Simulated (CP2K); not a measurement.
# TiMo in CP2K: a series of runs

One slab, TiMo, is run at these levels: PW91, AM05, vdW-DF-cx; tasks: work function.

Everything below comes from runs of CP2K 2026.2. Logs are shortened: lines on timing, memory, paths and dates and some standing lists are left out, and cuts for length are marked.

## 1. Starting point

The cell holds a slab with vacuum, 6 atoms: a = 2.848 Å, b = 2.848 Å, c = 25.627 Å, α = 90.00°, β = 90.00°, γ = 111.95°.

## 2. Work function, PW91

The input, timo_workfunction.inp:

```
&GLOBAL
  PROJECT timo_workfunction
  RUN_TYPE ENERGY_FORCE
  PRINT_LEVEL LOW
&END GLOBAL
&FORCE_EVAL
  METHOD QS
  &DFT
    BASIS_SET_FILE_NAME BASIS_MOLOPT_UZH
    POTENTIAL_FILE_NAME POTENTIAL_UZH
    &MGRID
      CUTOFF 675
      REL_CUTOFF 60
      NGRIDS 4
    &END MGRID
    &QS
      METHOD GPW
      EPS_DEFAULT 1.0E-9
    &END QS
    &KPOINTS
      SCHEME MONKHORST-PACK 8 8 1
      GAMMA_CENTERED T
      SYMMETRY T
      SYMMETRY_BACKEND SPGLIB
    &END KPOINTS
    &SCF
      SCF_GUESS ATOMIC
      EPS_SCF 1.0E-6
      MAX_SCF 100
      ADDED_MOS 36
      CHOLESKY OFF
      EPS_EIGVAL 1.0E-7
      &DIAGONALIZATION ON
        ALGORITHM STANDARD
      &END DIAGONALIZATION
      &MIXING ON
        METHOD BROYDEN_MIXING
        ALPHA 0.2
        BETA 1.5
        NBUFFER 8
      &END MIXING
      &SMEAR ON
        METHOD FERMI_DIRAC
        ELECTRONIC_TEMPERATURE [K] 580.226
      &END SMEAR
    &END SCF
    &XC
      &XC_FUNCTIONAL
        &GGA_X_PW91
        &END GGA_X_PW91
        &GGA_C_PW91
        &END GGA_C_PW91
      &END XC_FUNCTIONAL
    &END XC
    &PRINT
      &KPOINTS ON
      &END KPOINTS
      &MULLIKEN ON
      &END MULLIKEN
      &MO ON
        ENERGIES T
        OCCUPATION_NUMBERS T
        &EACH
          QS_SCF 0
        &END EACH
        ADD_LAST NUMERIC
      &END MO
      &E_DENSITY_CUBE ON
        STRIDE 1
      &END E_DENSITY_CUBE
      &V_HARTREE_CUBE ON
        STRIDE 1
      &END V_HARTREE_CUBE
      &ELF_CUBE ON
        STRIDE 1
      &END ELF_CUBE
    &END PRINT
  &END DFT
  &SUBSYS
    &CELL
      ABC 2.8479936316 2.8479936316 25.6268037585
      ALPHA_BETA_GAMMA 90.0000000000 90.0000000000 111.9517427391
      PERIODIC XYZ
    &END CELL
    &COORD
      SCALED
      Ti  0.5000000000 0.5000000000 0.2926623262
      Mo  0.0000000000 0.0000000000 0.3755973957
      Ti  0.5000000000 0.5000000000 0.4585324652
      Mo  0.0000000000 0.0000000000 0.5414675348
      Ti  0.5000000000 0.5000000000 0.6244026043
      Mo  0.0000000000 0.0000000000 0.7073376738
    &END COORD
    &KIND Ti
      BASIS_SET DZVP-MOLOPT-PBE-GTH-q12
      POTENTIAL GTH-PBE-q12
    &END KIND
    &KIND Mo
      BASIS_SET DZVP-MOLOPT-PBE-GTH-q14
      POTENTIAL GTH-PBE-q14
    &END KIND
    &PRINT
      &ATOMIC_COORDINATES ON
      &END ATOMIC_COORDINATES
      &CELL ON
      &END CELL
    &END PRINT
  &END SUBSYS
  &PRINT
    &FORCES ON
    &END FORCES
  &END PRINT
&END FORCE_EVAL
```

Potentials or basis: POTENTIAL_UZH Ti GTH-PBE-q12, Mo GTH-PBE-q14; DZVP-MOLOPT-PBE-GTH basis.

Started as:

```bash
> OMP_NUM_THREADS=1 mpirun -n 4 cp2k.psmp -i timo_workfunction.inp -o timo_workfunction.out
```

timo_workfunction.out:

```text

 CP2K| version string:                                       CP2K version 2026.2
 CP2K| Input file name                                     timo_workfunction.inp

 GLOBAL| Force Environment number                                              1
 GLOBAL| Basis set file name                                    BASIS_MOLOPT_UZH
 GLOBAL| Potential file name                                       POTENTIAL_UZH
 GLOBAL| MM Potential file name                                     MM_POTENTIAL
 GLOBAL| Coordinate file name                                      __STD_INPUT__
 GLOBAL| Method name                                                        CP2K
 GLOBAL| Project name                                          timo_workfunction
 GLOBAL| Run type                                                   ENERGY_FORCE
 GLOBAL| FFT library                                                       FFTW3
 GLOBAL| Diagonalization library                                       ScaLAPACK
 GLOBAL| Cholesky decomposition library                                ScaLAPACK
 GLOBAL| DGEMM library                                                      BLAS
 GLOBAL| Direct generalized diagonalization requested                          F
 GLOBAL| Matrix multiplication library                                 ScaLAPACK
 GLOBAL| Global print level                                                  LOW
 GLOBAL| Total number of message passing processes                             4
 GLOBAL| Number of threads for this process                                    1
 GLOBAL| CPU model name                                                  UNKNOWN

 CELL| Volume [angstrom^3]:                                           192.790637
 CELL| Vector a [angstrom]:       2.848     0.000     0.000   |a| =     2.847994
 CELL| Vector b [angstrom]:      -1.065     2.642     0.000   |b| =     2.847994
 CELL| Vector c [angstrom]:       0.000     0.000    25.627   |c| =    25.626804
 CELL| Angle (b,c), alpha [degree]:                                    90.000000
 CELL| Angle (a,c), beta  [degree]:                                    90.000000
 CELL| Angle (a,b), gamma [degree]:                                   111.951743
 CELL| Numerically orthorhombic:                                              NO
 CELL| Periodicity                                                           XYZ

 CELL_REF| Volume [angstrom^3]:                                       192.790637
 CELL_REF| Vector a [angstrom     2.848     0.000     0.000   |a| =     2.847994
 CELL_REF| Vector b [angstrom    -1.065     2.642     0.000   |b| =     2.847994
 CELL_REF| Vector c [angstrom     0.000     0.000    25.627   |c| =    25.626804
 CELL_REF| Angle (b,c), alpha [degree]:                                90.000000
 CELL_REF| Angle (a,c), beta  [degree]:                                90.000000
 CELL_REF| Angle (a,b), gamma [degree]:                               111.951743
 CELL_REF| Numerically orthorhombic:                                          NO
 CELL_REF| Periodicity                                                       XYZ

[... 8 lines left out ...]
 TOTAL NUMBERS AND MAXIMUM NUMBERS

  Total number of            - Atomic kinds:                                   2
                             - Atoms:                                          6
                             - Shell sets:                                     6
                             - Shells:                                        48
                             - Primitive Cartesian functions:                 36
                             - Cartesian basis functions:                    186
                             - Spherical basis functions:                    156

  Maximum angular momentum of- Orbital basis functions:                        3
                             - Local part of the GTH pseudopotential:          2
                             - Non-local part of the GTH pseudopotential:      4

 MODULE QUICKSTEP: ATOMIC COORDINATES IN ANGSTROM

   Atom Kind Element         X             Y             Z       Z(eff)     Mass
      1    1 Ti   22      0.891670      1.320756      7.500000  12.0000  47.8670
      2    2 Mo   42      0.000000      0.000000      9.625361  14.0000  95.9600
      3    1 Ti   22      0.891670      1.320756     11.750722  12.0000  47.8670
      4    2 Mo   42      0.000000      0.000000     13.876082  14.0000  95.9600
      5    1 Ti   22      0.891670      1.320756     16.001443  12.0000  47.8670
      6    2 Mo   42      0.000000      0.000000     18.126804  14.0000  95.9600

 SCF PARAMETERS         Density guess:                                    ATOMIC
                        --------------------------------------------------------
                        max_scf:                                             100
[... 7 lines left out ...]
                        --------------------------------------------------------
                        level_shift [a.u.]:                             0.000000
                        added MOs                                        36    0
                        --------------------------------------------------------
                        Mixing method:                            BROYDEN_MIXING
[... 11 lines left out ...]
 *******************************************************************************
 BRILLOUIN| K-point scheme                                        Monkhorst-Pack
 BRILLOUIN| K-Point grid                                             8    8    1
 BRILLOUIN| Gamma-centered k-point mesh                                     ON
 BRILLOUIN| K-point symmetry accuracy                               0.100000E-05
 BRILLOUIN| K-Point point group symmetrization                                ON
 BRILLOUIN| Symmetry backend                                             SPGLIB
 BRILLOUIN| Symmetry reduction method                                    SPGLIB
 BRILLOUIN| Wavefunction type                                            COMPLEX
 BRILLOUIN| List of Kpoints [2 Pi/Bohr]                                       21
 BRILLOUIN| Number           Weight            X              Y              Z
 BRILLOUIN|     1           0.03125       -0.37500       -0.37500        0.00000
 BRILLOUIN|     2           0.06250       -0.37500       -0.25000        0.00000
 BRILLOUIN|     3           0.06250       -0.37500       -0.12500        0.00000
 BRILLOUIN|     4           0.06250       -0.37500        0.00000        0.00000
 BRILLOUIN|     5           0.06250       -0.37500        0.12500        0.00000
 BRILLOUIN|     6           0.06250       -0.37500        0.25000        0.00000
[... 13 lines left out ...]
 BRILLOUIN|    20           0.03125        0.00000        0.50000        0.00000
 BRILLOUIN|    21           0.01562        0.50000        0.50000        0.00000
 *******************************************************************************

 Extrapolation method: initial_guess

 Number of electrons:                                                         78
 Number of occupied orbitals:                                                 39
 Number of molecular orbitals:                                                75

 Number of orbital functions:                                                156
 Number of independent orbital functions:                                    156

 SCF WAVEFUNCTION OPTIMIZATION

  Step     Update method      Time    Convergence         Total energy    Change
  ------------------------------------------------------------------------------
     1 NoMix/Diag. 0.20E+00    1.2     1.10610735      -379.6006205455 -3.80E+02
     2 Broy./Diag. 0.20E+00    1.6     0.85895003      -379.6154465549 -1.48E-02
     3 Broy./Diag. 0.20E+00    1.6     0.62092991      -383.8625516210 -4.25E+00
     4 Broy./Diag. 0.20E+00    1.6     0.46324020      -383.0801756935  7.82E-01
     5 Broy./Diag. 0.20E+00    1.6     0.11269559      -382.9627566319  1.17E-01
     6 Broy./Diag. 0.20E+00    1.6     0.09770017      -380.8391501438  2.12E+00
     7 Broy./Diag. 0.20E+00    1.6     0.07837290      -378.6538772838  2.19E+00
     8 Broy./Diag. 0.20E+00    1.6     0.01976263      -377.8965553006  7.57E-01
     9 Broy./Diag. 0.20E+00    1.6     0.02479549      -377.6653672007  2.31E-01
    10 Broy./Diag. 0.20E+00    1.6     0.00894522      -377.7141611580 -4.88E-02
    11 Broy./Diag. 0.20E+00    1.6     0.00235115      -377.7928921937 -7.87E-02
[... 23 lines left out ...]
    35 Broy./Diag. 0.20E+00    1.6     0.00001146      -377.8040107678  1.43E-05
    36 Broy./Diag. 0.20E+00    1.6     0.00001797      -377.8040982844 -8.75E-05
    37 Broy./Diag. 0.20E+00    1.6     0.00000785      -377.8042127262 -1.14E-04
    38 Broy./Diag. 0.20E+00    1.6     0.00001167      -377.8042285021 -1.58E-05
    39 Broy./Diag. 0.20E+00    1.6     0.00001869      -377.8041406118  8.79E-05
    40 Broy./Diag. 0.20E+00    1.6     0.00000681      -377.8040933887  4.72E-05
    41 Broy./Diag. 0.20E+00    1.6     0.00000709      -377.8040976885 -4.30E-06
    42 Broy./Diag. 0.20E+00    1.6     0.00000397      -377.8041158657 -1.82E-05
    43 Broy./Diag. 0.20E+00    1.6     0.00000314      -377.8041330290 -1.72E-05
    44 Broy./Diag. 0.20E+00    1.6     0.00000098      -377.8041288079  4.22E-06

  *** SCF run converged in    44 steps ***

  Electronic density on regular grids:        -77.9999999697        0.0000000303
  Core density on regular grids:               77.9999999664       -0.0000000336
  Total charge density on r-space grids:       -0.0000000033
  Total charge density g-space grids:          -0.0000000033

  Overlap energy of the core charge distribution:               0.00000000000000
  Self energy of the core charge distribution:               -703.22725126543287
  Core Hamiltonian energy:                                    168.59974157683362
  Hartree energy:                                             202.61519520356870
  Exchange-correlation energy:                                -45.78937118553895
  Electronic entropic energy:                                  -0.00244313666120
  Fermi energy:                                                 0.18297409699343

  Total energy:                                              -377.80412880788487
  Total energy (extrapolated to T->0):                       -377.80290723955426

 MO| EIGENVALUES AND OCCUPATION NUMBERS FOR K POINT 1
 MO|
 MO|  Index      Eigenvalue [a.u.]        Eigenvalue [eV]             Occupation
 MO|      1              -2.030457             -55.251531               2.000000
 MO|      2              -2.026860             -55.153678               2.000000
 MO|      3              -2.023786             -55.070023               2.000000
 MO|      4              -1.897467             -51.632712               2.000000
 MO|      5              -1.883865             -51.262576               2.000000
 MO|      6              -1.881448             -51.196793               2.000000
[... 1120 lines left out ...]
 MO|     74               0.765285              20.824464               0.000000
 MO|     75               0.792714              21.570849               0.000000
 MO| Sum:                                                              78.832568
 MO| E(Fermi):            0.182974 a.u.          4.978978 eV

 [... the levels of further k-points ...]

 The electron density is written in Cube    file format to the file:

 timo_workfunction-ELECTRON_DENSITY-1_0.cube

 !-----------------------------------------------------------------------------!
                     Mulliken Population Analysis

 #  Atom  Element  Kind  Atomic population                           Net charge
       1     Ti       1         11.981091                              0.018909
       2     Mo       2         14.062625                             -0.062625
       3     Ti       1         11.910266                              0.089734
       4     Mo       2         14.090264                             -0.090264
       5     Ti       1         11.890603                              0.109397
       6     Mo       2         14.065151                             -0.065151
 # Total charge                             78.000000                  0.000000

 !-----------------------------------------------------------------------------!

               ----- ELF is computed on the real space grid -----

 ELF is written in Cube    file format to the file:

 timo_workfunction-ELF_S1-1_0.cube

 ENERGY| Total FORCE_EVAL ( QS ) energy [hartree]           -377.804116756399594

 FORCES| Atomic forces [hartree/bohr]
 FORCES|   Atom     x               y               z               |f|
 FORCES|      1 -1.58383093E-18 -7.38913900E-15  1.05149554E-02   1.05149554E-02
 FORCES|      2 -6.44674775E-16 -3.92431551E-17 -1.34262636E-02   1.34262636E-02
 FORCES|      3 -3.69115572E-15 -6.59147779E-15  2.92211918E-03   2.92211918E-03
 FORCES|      4  2.31223890E-15 -8.28727369E-15 -3.67780863E-03   3.67780863E-03
 FORCES|      5 -2.06593896E-15 -1.09548087E-14  6.60927489E-03   6.60927489E-03
 FORCES|      6 -1.19504832E-14  7.17015034E-15 -4.25606811E-03   4.25606811E-03
 FORCES| Sum    -1.60415976E-14 -2.60917920E-14 -1.31379093E-03
 FORCES| Total atomic force                                       1.31379093E-03
```

It took 80 s on 4 MPI ranks of Arm Neoverse V2, shared host.

What came out:

```
Free energy                     : -10280.5728 eV
Band gap on the k mesh          : none (metal or under the smearing width)
Mulliken charges                : Ti +0.02, +0.09, +0.11; Mo -0.06, -0.09, -0.07 e
Work function of the upper face : 4.32 eV
Work function of the lower face : 4.28 eV
```

Levels at points of the mesh, in eV from the Fermi level:
| k point | band 35 | band 36 | band 37 | band 38 | band 39 | band 40 | band 41 | band 42 | band 43 | band 44 |
| --- | --- | --- | --- | --- | --- | --- | --- | --- | --- | --- |
| (0.00, 0.00, 0.00) | -0.30 | -0.18 | 0.01 | 0.10 | 0.27 | 0.31 | 0.65 | 0.69 | 0.97 | 1.19 |
| (0.00, 0.50, 0.00) | -0.97 | -0.94 | -0.25 | 0.18 | 0.57 | 0.79 | 1.43 | 1.77 | 1.91 | 2.18 |
| (0.50, 0.50, 0.00) | -1.05 | -0.88 | -0.08 | 0.05 | 1.28 | 1.53 | 1.62 | 1.94 | 2.00 | 2.06 |

Caveat: Mulliken charges move with the basis; the two faces differ and no dipole correction was set, so the vacuum level slopes; the basis of atomic orbitals isn't converged, which shifts pressures, moduli and gaps.

(Part 1 of 2 ends here.)
